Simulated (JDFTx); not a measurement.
# Zn (P6_3/mmc) in JDFTx: equation of state

How stiff is Zn in PBEsol, and what volume does it want? The cell is scaled to several volumes.

Everything below comes from runs of JDFTx 1.7.0 (patched build). Logs are shortened: lines on timing, memory, paths and dates and some standing lists are left out, and cuts for length are marked. The log counts tension as positive stress, the text compression.

### 1 The structure

It takes space group P6_3/mmc (No. 194, hexagonal). Conventional cell: a = 2.670 Å, b = 2.670 Å, c = 4.966 Å, α = 90.00°, β = 90.00°, γ = 120.00°. Zn (site symmetry -6m2) has 12 Zn at 2.67 to 2.92 Å as nearest neighbours.

### 2 Equation of state, PBEsol, 14.41 Å³/atom (volume scaled by 0.94)

Zn.in

```
lattice \
    4.9425690608    -2.4712845303     0.0000000000 \
    0.0000000000     4.2803903667     0.0000000000 \
    0.0000000000     0.0000000000     9.1928082232
coords-type Lattice
ion Zn     0.6666666667     0.3333333333     0.7500000000 1
ion Zn     0.3333333333     0.6666666667     0.2500000000 1

ion-species pseudo/Zn.upf
elec-cutoff 42 336
elec-ex-corr gga-PBEsol
kpoint-folding 11 11 6
elec-smearing Fermi 0.0018374661
elec-n-bands 27
electronic-SCF nIterations 100 energyDiffThreshold 1e-09
electronic-minimize nIterations 30 energyDiffThreshold 1e-7
forces-output-coords Cartesian

dump-name run.$VAR
dump End Ecomponents EigStats BandEigs Kpoints Forces Stress
```

Potentials or basis: PseudoDojo-SR-PBEsol-0.4.1-standard with smoothed tails.

Launch:

```sh
$ jdftx -c 1 -i Zn.in -o Zn.out
```

Log:

```text
*************** JDFTx 1.7.0 (patched build) ***************

Input parsed successfully to the following command list (including defaults):
[... the input with its defaults ...]

---------- Setting up symmetries ----------

Found 24 point-group symmetries of the bravais lattice
Found 24 space-group symmetries with basis
Applied RMS atom displacement 2.85359e-10 bohrs to make symmetries exact.

---------- Initializing the Grid ----------
R =
[      4.94257     -2.47128            0  ]
[            0      4.28039            0  ]
[            0            0      9.19281  ]
unit cell volume = 194.484
G =
[    1.27124    0.73395         -0  ]
[          0     1.4679          0  ]
[          0         -0   0.683489  ]
Minimum fftbox size, Smin = [  44  44  76  ]
Chosen fftbox size, S = [  48  48  80  ]

---------- Initializing tighter grid for wavefunction operations ----------
R =
[      4.94257     -2.47128            0  ]
[            0      4.28039            0  ]
[            0            0      9.19281  ]
unit cell volume = 194.484
G =
[    1.27124    0.73395         -0  ]
[          0     1.4679          0  ]
[          0         -0   0.683489  ]
Minimum fftbox size, Smin = [  32  32  56  ]
Chosen fftbox size, S = [  32  32  56  ]

---------- Exchange Correlation functional ----------
Initalized PBEsol GGA exchange.
Initalized PBEsol GGA correlation.

---------- Setting up pseudopotentials ----------
Width of ionic core gaussian charges (only for fluid interactions / plotting) set to 0

Reading pseudopotential file 'pseudo/Zn.upf':
  'Zn' pseudopotential, 'PBESOL' functional
  Generated using ONCVPSP code by D. R. Hamann
  20 valence electrons, 4 orbitals, 6 projectors, 1001 radial grid points, with lMax = 2
    3S    l: 0   occupation:  2.0   eigenvalue: -4.737836
    3P    l: 1   occupation:  6.0   eigenvalue: -3.059602
    3D    l: 2   occupation: 10.0   eigenvalue: -0.373698
    4S    l: 0   occupation:  2.0   eigenvalue: -0.220431
  Core radius for overlap checks: 1.79 bohrs.

Initialized 1 species with 2 total atoms.

Folded 1 k-points by 11x11x6 to 726 k-points.

---------- Setting up k-points, bands, fillings ----------
Reduced to 64 k-points under symmetry.
Computing the number of bands and number of electrons
Calculating initial fillings.
nElectrons:  40.000000   nBands: 27   nStates: 64

----- Setting up reduced wavefunction bases (one per k-point) -----
average nbasis = 2528.346 , ideal nbasis = 2528.438

---------- Setting up ewald sum ----------
Optimum gaussian width for ewald sums = 2.059206 bohr.
Real space sum over 1521 unit cells with max indices [  6  6  4  ]
Reciprocal space sum over 2057 terms with max indices [  5  5  8  ]

---------- Allocating electronic variables ----------
Initializing wave functions:  linear combination of atomic orbitals
Note: number of bands (27) exceeds available atomic orbitals (20)
Zn pseudo-atom occupations:   s ( 2 2 )  p ( 6 )  d ( 10 )
	FillingsUpdate:  mu: +0.595897006  nElectrons: 40.000000
LCAOMinimize: Iter:   0  F: -412.9025203248372691  |grad|_K:  6.904e-04  alpha:  1.000e+00
	FillingsUpdate:  mu: +0.600093696  nElectrons: 40.000000
LCAOMinimize: Iter:   1  F: -412.9087733406873326  |grad|_K:  1.129e-05  alpha:  6.124e-01  linmin:  1.309e-01  cgtest: -8.773e-01
	FillingsUpdate:  mu: +0.600089930  nElectrons: 40.000000
[... 17 lines of inner loops ...]
LCAOMinimize: 	Step failed to reduce F after 3 attempts. Quitting step.
LCAOMinimize: 	Undoing step.
LCAOMinimize: 	Step failed along negative gradient direction.
LCAOMinimize: Probably at roundoff error limit. (Stopping)

-------- Electronic minimization -----------
Will mix electronic density at each iteration.
	FillingsUpdate:  mu: +0.600032445  nElectrons: 40.000000
	FillingsUpdate:  mu: +0.575260415  nElectrons: 40.000000
SCF: Cycle:  0   F: -412.972390734380838   dF: -6.362e-02   |Residual|: 3.276e-02   |deigs|: 5.863e-02
	FillingsUpdate:  mu: +0.576074706  nElectrons: 40.000000
SCF: Cycle:  1   F: -412.973078492190893   dF: -6.878e-04   |Residual|: 1.265e-02   |deigs|: 6.684e-03
	FillingsUpdate:  mu: +0.576371112  nElectrons: 40.000000
SCF: Cycle:  2   F: -412.973114565406604   dF: -3.607e-05   |Residual|: 4.385e-03   |deigs|: 1.581e-03
	FillingsUpdate:  mu: +0.576275784  nElectrons: 40.000000
SCF: Cycle:  3   F: -412.973117812043029   dF: -3.247e-06   |Residual|: 1.493e-03   |deigs|: 8.161e-04
	FillingsUpdate:  mu: +0.576371075  nElectrons: 40.000000
SCF: Cycle:  4   F: -412.973119050813864   dF: -1.239e-06   |Residual|: 5.440e-04   |deigs|: 5.119e-04
	FillingsUpdate:  mu: +0.576356392  nElectrons: 40.000000
SCF: Cycle:  5   F: -412.973119193094476   dF: -1.423e-07   |Residual|: 1.166e-04   |deigs|: 1.562e-04
	FillingsUpdate:  mu: +0.576352014  nElectrons: 40.000000
SCF: Cycle:  6   F: -412.973119204061618   dF: -1.097e-08   |Residual|: 6.130e-05   |deigs|: 9.311e-05
	FillingsUpdate:  mu: +0.576353367  nElectrons: 40.000000
SCF: Cycle:  7   F: -412.973119206504521   dF: -2.443e-09   |Residual|: 2.274e-05   |deigs|: 7.484e-05
	FillingsUpdate:  mu: +0.576354239  nElectrons: 40.000000
SCF: Cycle:  8   F: -412.973119206952845   dF: -4.483e-10   |Residual|: 9.107e-06   |deigs|: 6.940e-05
	FillingsUpdate:  mu: +0.576353929  nElectrons: 40.000000
SCF: Cycle:  9   F: -412.973119207079208   dF: -1.264e-10   |Residual|: 3.797e-06   |deigs|: 6.579e-05
SCF: Converged (|Delta E|<1.000000e-09 for 2 iters).

Setting wave functions to eigenvectors of Hamiltonian

# Stress tensor in Cartesian coordinates [Eh/a0^3]:
[  1.91821e-05            0            0  ]
[            0  1.91821e-05            0  ]
[            0            0   8.9457e-05  ]

# Ionic positions in lattice coordinates:
ion Zn   0.666666666666667   0.333333333333333   0.750000000000000 1
ion Zn   0.333333333333333   0.666666666666667   0.250000000000000 1

# Forces in Cartesian coordinates:
force Zn  -0.000000000000000   0.000000000000000   0.000000000000000 1
force Zn   0.000000000000000   0.000000000000000   0.000000000000000 1

# Energy components:
   Eewald =     -250.5488659359174903
       EH =      136.0408305561947770
     Eloc =     -347.3263642241255411
      Enl =      -95.7726608049586474
      Exc =      -44.4835969504897832
 Exc_core =        4.8597072357995135
       KE =      184.2580004576100805
-------------------------------------
     Etot =     -412.9729496658870289
       TS =        0.0001695411921753
-------------------------------------
        F =     -412.9731192070792076

IonicMinimize: Iter:   0  F: -412.973119207079208  |grad|_K:  1.863e-35
IonicMinimize: Converged (|grad|_K<1.000000e-04).

#--- Lowdin population analysis ---
# oxidation-state Zn +0.573 +0.573

Dumping 'run.eigStats' ...
	eMin: -4.060614 at state 0 ( [ +0.000000 +0.000000 +0.000000 ] spin 0 )
	HOMO: +0.575123 at state 62 ( [ +0.272727 +0.363636 +0.333333 ] spin 0 )
	mu  : +0.576354
	LUMO: +0.576467 at state 62 ( [ +0.272727 +0.363636 +0.333333 ] spin 0 )
	eMax: +1.348495 at state 4 ( [ +0.000000 +0.090909 +0.000000 ] spin 0 )
	HOMO-LUMO gap: +0.001344
	Optical gap  : +0.001344 at state 62 ( [ +0.272727 +0.363636 +0.333333 ] spin 0 )
Done!
```

Run time: 62 s. Hardware: 1 thread of Intel Xeon 6975P-C (Granite Rapids), shared host; peak memory 0.21 GiB.

Results:

```
Free energy            : -11237.5711 eV
Pressure               : -1.3 GPa
Band gap on the k mesh : none (metal or under the smearing width)
```

### 3 Equation of state, PBEsol, 14.72 Å³/atom (volume scaled by 0.96)

Edit Zn.in of step 2 so:

```diff
@@ -1,5 +1,5 @@
 lattice \
-    4.9425690608    -2.4712845303     0.0000000000 \
-    0.0000000000     4.2803903667     0.0000000000 \
-    0.0000000000     0.0000000000     9.1928082232
+    4.9773770320    -2.4886885160     0.0000000000 \
+    0.0000000000     4.3105349539     0.0000000000 \
+    0.0000000000     0.0000000000     9.2575484423
 coords-type Lattice
@@ -19,2 +19,2 @@
 dump-name run.$VAR
-dump End Ecomponents EigStats BandEigs Kpoints Forces Stress
+dump End Ecomponents EigStats BandEigs Kpoints Forces Stress ElecDensity Dtot KEdensity
```

Potentials or basis: PseudoDojo-SR-PBEsol-0.4.1-standard with smoothed tails.

Launch:

```sh
$ jdftx -c 1 -i Zn.in -o Zn.out
```

Run time: 55 s. Hardware: 1 thread of Intel Xeon 6975P-C (Granite Rapids), shared host; peak memory 0.23 GiB.

Results (log left out):

```
Free energy            : -11237.5629 eV
Pressure               : -3.0 GPa
Band gap on the k mesh : none (metal or under the smearing width)
```

### 4 Equation of state, PBEsol, 15.02 Å³/atom (volume scaled by 0.98)

Edit Zn.in of step 3 so:

```diff
@@ -1,5 +1,5 @@
 lattice \
-    4.9773770320    -2.4886885160     0.0000000000 \
-    0.0000000000     4.3105349539     0.0000000000 \
-    0.0000000000     0.0000000000     9.2575484423
+    5.0117048549    -2.5058524275     0.0000000000 \
+    0.0000000000     4.3402637205     0.0000000000 \
+    0.0000000000     0.0000000000     9.3213956215
 coords-type Lattice
```

Launch:

```sh
$ jdftx -c 1 -i Zn.in -o Zn.out
```

It took 50 s on 1 thread of Intel Xeon 6975P-C (Granite Rapids), shared host; peak memory 0.24 GiB.

It converged, with:

```
Free energy            : -11237.5486 eV
Pressure               : -4.5 GPa
Band gap on the k mesh : none (metal or under the smearing width)
```

### 5 Equation of state, PBEsol, 15.33 Å³/atom

Edit Zn.in of step 4 so:

```diff
@@ -1,5 +1,5 @@
 lattice \
-    5.0117048549    -2.5058524275     0.0000000000 \
-    0.0000000000     4.3402637205     0.0000000000 \
-    0.0000000000     0.0000000000     9.3213956215
+    5.0455687528    -2.5227843764     0.0000000000 \
+    0.0000000000     4.3695907164     0.0000000000 \
+    0.0000000000     0.0000000000     9.3843799349
 coords-type Lattice
```

Launch:

```sh
$ jdftx -c 1 -i Zn.in -o Zn.out
```

Run time: 55 s. Hardware: 1 thread of Intel Xeon 6975P-C (Granite Rapids), shared host; peak memory 0.25 GiB.

Results (log left out):

- Free energy: -11237.5290 eV
- Pressure: -5.8 GPa
- Band gap on the k mesh: none (metal or under the smearing width)

### 6 Equation of state, PBEsol, 15.64 Å³/atom (volume scaled by 1.02)

Edit Zn.in of step 5 so:

```diff
@@ -1,5 +1,5 @@
 lattice \
-    5.0455687528    -2.5227843764     0.0000000000 \
-    0.0000000000     4.3695907164     0.0000000000 \
-    0.0000000000     0.0000000000     9.3843799349
+    5.0789840891    -2.5394920447     0.0000000000 \
+    0.0000000000     4.3985292466     0.0000000000 \
+    0.0000000000     0.0000000000     9.4465299576
 coords-type Lattice
```

Potentials or basis: PseudoDojo-SR-PBEsol-0.4.1-standard with smoothed tails.

Launch:

```sh
$ jdftx -c 1 -i Zn.in -o Zn.out
```

Wall time 60 s (1 thread of Intel Xeon 6975P-C (Granite Rapids), shared host); peak memory 0.24 GiB.

The run converged. Its results:

| Quantity | Value |
| --- | --- |
| Free energy | -11237.5046 eV |
| Pressure | -6.9 GPa |
| Band gap on the k mesh | none (metal or under the smearing width) |

### 7 Equation of state, PBEsol, 15.94 Å³/atom (volume scaled by 1.04)

Edit Zn.in of step 6 so:

```diff
@@ -1,5 +1,5 @@
 lattice \
-    5.0789840891    -2.5394920447     0.0000000000 \
-    0.0000000000     4.3985292466     0.0000000000 \
-    0.0000000000     0.0000000000     9.4465299576
+    5.1119654295    -2.5559827147     0.0000000000 \
+    0.0000000000     4.4270919252     0.0000000000 \
+    0.0000000000     0.0000000000     9.5078727801
 coords-type Lattice
```

Launch:

```sh
$ jdftx -c 1 -i Zn.in -o Zn.out
```

Run time: 55 s. Hardware: 1 thread of Intel Xeon 6975P-C (Granite Rapids), shared host; peak memory 0.25 GiB.

The run converged. Its results:

* Free energy: -11237.4762 eV
* Pressure: -7.9 GPa
* Band gap on the k mesh: none (metal or under the smearing width)

### 8 Equation of state, PBEsol, 16.25 Å³/atom (volume scaled by 1.06)

Edit Zn.in of step 7 so:

```diff
@@ -1,5 +1,5 @@
 lattice \
-    5.1119654295    -2.5559827147     0.0000000000 \
-    0.0000000000     4.4270919252     0.0000000000 \
-    0.0000000000     0.0000000000     9.5078727801
+    5.1445265968    -2.5722632983     0.0000000000 \
+    0.0000000000     4.4552907233     0.0000000000 \
+    0.0000000000     0.0000000000     9.5684341120
 coords-type Lattice
```

Launch:

```sh
$ jdftx -c 1 -i Zn.in -o Zn.out
```

Run time: 55 s. Hardware: 1 thread of Intel Xeon 6975P-C (Granite Rapids), shared host; peak memory 0.25 GiB.

It converged, with:

- Free energy: -11237.4443 eV
- Pressure: -8.8 GPa
- Band gap on the k mesh: none (metal or under the smearing width)

### 9 Equation of state, PBEsol

Potentials or basis: PseudoDojo-SR-PBEsol-0.4.1-standard with smoothed tails.

This step only gathers the single runs of the series.

What came out:

```yaml
Equilibrium_volume: "14.21 Å³/atom (rough: see the caveat)"
Bulk_modulus_at_fixed_shape_and_positions: 93 GPa (rough)
```

Energy against volume, from the lowest point:
```
volume (Å³/atom)  energy (meV/atom)
          14.410               0.00
          14.716               4.08
          15.023              11.22
          15.330              21.05
          15.636              33.22
          15.943              47.41
          16.249              63.37
```

Caveat: the minimum lies near or beyond the end of the volumes run; the cell was scaled at fixed shape and fractional positions, which overstates the stiffness of a crystal with free parameters, most of all of layers and chains.
